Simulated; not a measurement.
**Si: a jump of Si**

All numbers below come from DFT PBE, scalar-relativistic, plane waves, PAW. (420 eV cutoff, 2×2×2 k-mesh, shifted by half a step, Gaussian smearing of 0.02 eV, no spin polarisation)

Host crystal, relaxed:

```
CELL_PARAMETERS angstrom
3.85128 0.00000 0.00000
-1.92564 3.33531 0.00000
0.00000 0.00000 6.36502
ATOMIC_POSITIONS crystal
Si 0.33333 0.66667 0.06293
Si 0.66667 0.33333 0.56293
Si 0.33333 0.66667 0.43707
Si 0.66667 0.33333 0.93707
```

In a supercell of 32 host sites, interstitial Si hops to an equivalent place, moving 3.14 Å between the relaxed ends. Climbing-image nudged elastic band at fixed cell with images 0 (start) to 4 (end), the path measured over all atoms, converged to 0.05 eV/Å; the order of the saddle wasn't checked, and the small cell leaves errors of about a tenth of an eV.

Supercell rows in host cell vectors: -1 -2 1; 1 2 1; -2 0 -1. Si was set at (0.000, 0.000, 0.000) of the host cell.

At the relaxed start Si has 1 Si at 2.57 Å, 2 Si at 2.58 Å, 2 Si at 2.59 Å, 1 Si at 2.60 Å.

Problem. How high is the barrier, and where does the atom pass?

Solution. 0.40 eV at image 2, where Si has 6 Si at 2.38 Å.

Timing: a run of the PBE path search behind this (33 atoms in its input) needed 2.2 min on 4 threads of Arm Neoverse V2, with a peak memory of 2.3 GiB. Launch command: `dft run input.yaml --threads 4 --pin off --max-ram 8192MiB --backend cpu --events-out ev --progress --plain --runs-dir out`. The machine was shared, so the time is rough. The program was a development build.
